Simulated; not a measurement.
Calculated quadrupolar parameters for LiNbGeO5

The cell is a computed structure from the Materials Project (it need not be an observed phase), taken as it stands.

Space group Pnma (No. 62); a = 7.8218, b = 6.7390, c = 7.5240 Å.

```csv
site,Wyckoff,site symmetry,x,y,z
Li,4a,-1,0.0000,0.0000,0.0000
Nb,4c,.m.,0.1626,0.2500,0.7268
Ge,4c,.m.,0.1309,0.7500,0.6343
O13,8d,1,0.1243,0.9591,0.7702
O14,4c,.m.,0.8868,0.2500,0.8394
O20,4c,.m.,0.5553,0.2500,0.0029
O21,4c,.m.,0.6848,0.2500,0.4978
```

One atom of each set is listed.

The numbers come from a DFT calculation (r2SCAN, plane waves and PAW, scalar-relativistic, 500 eV cutoff, Γ-centred 3×4×3 k-points, Fermi–Dirac smearing 0.02 eV).

C_Q = eQV_zz/h, which is 24.18 MHz for Q = 1 b and V_zz = 10²¹ V/m²; η = (V_xx − V_yy)/V_zz.

⁶Li: I = 1, Q = -0.8080 mb; ⁹³Nb: I = 9/2, Q = -320.0 mb; ⁷³Ge: I = 9/2, Q = -196.0 mb; 17O: I = 5/2, Q = -25.58 mb. Quadrupole moments are those of Pyykkö's year-2017 table.

| site | atoms | first shell | V_zz (10²¹ V/m²) | η | C_Q (MHz) |
| --- | --- | --- | --- | --- | --- |
| Li | 4 | 6 O at 2.00–2.25 Å | -0.16 | 0.33 | 0.003 |
| Nb | 4 | 6 O at 1.82–2.32 Å | 3.90 | 0.32 | -30.2 |
| Ge | 4 | 4 O at 1.74–1.76 Å | 2.74 | 0.02 | -13.0 |
| O13 | 8 | 1 Ge at 1.74 Å, 1 Li at 2.00 Å, 1 Nb at 2.01 Å | 9.60 | 0.22 | -5.94 |
| O14 | 4 | 2 Nb at 1.82–2.32 Å, 2 Li at 2.25 Å | -0.91 | 0.73 | 0.560 |
| O20 | 4 | 1 Ge at 1.76 Å, 1 Nb at 1.92 Å, angle 150° | 7.89 | 0.11 | -4.88 |
| O21 | 4 | 1 Ge at 1.75 Å, 1 Nb at 2.08 Å, 2 Li at 2.22 Å | 9.73 | 0.20 | -6.02 |

At O13 and O21 V_zz points along its shortest bond, to Ge (within 7°) in each case. At O20 V_zz points along the shorter of its two bonds, to Ge (within 6°).

The largest force is 0.8 eV/Å, so the atoms aren't at the calculated equilibrium and relaxing them would move these values. Without spin–orbit coupling (the program notes it for Nb) the gradients can shift by some per cent, and by up to a factor of two, as the program warns. With these PAW files V_zz is typically within 2 to 3 % of all-electron values, but misses above 10 % occur on Li.

Cost: the run behind this (32 atoms in its input) took 78 s of wall time on one thread of Intel Xeon 6975P-C (Granite Rapids). Command: `dft run input.yaml --threads 1 --pin off --max-ram 2560MiB --backend cpu --events-out ev --progress --plain --runs-dir out`. The host was shared with other jobs. The program was a development build.
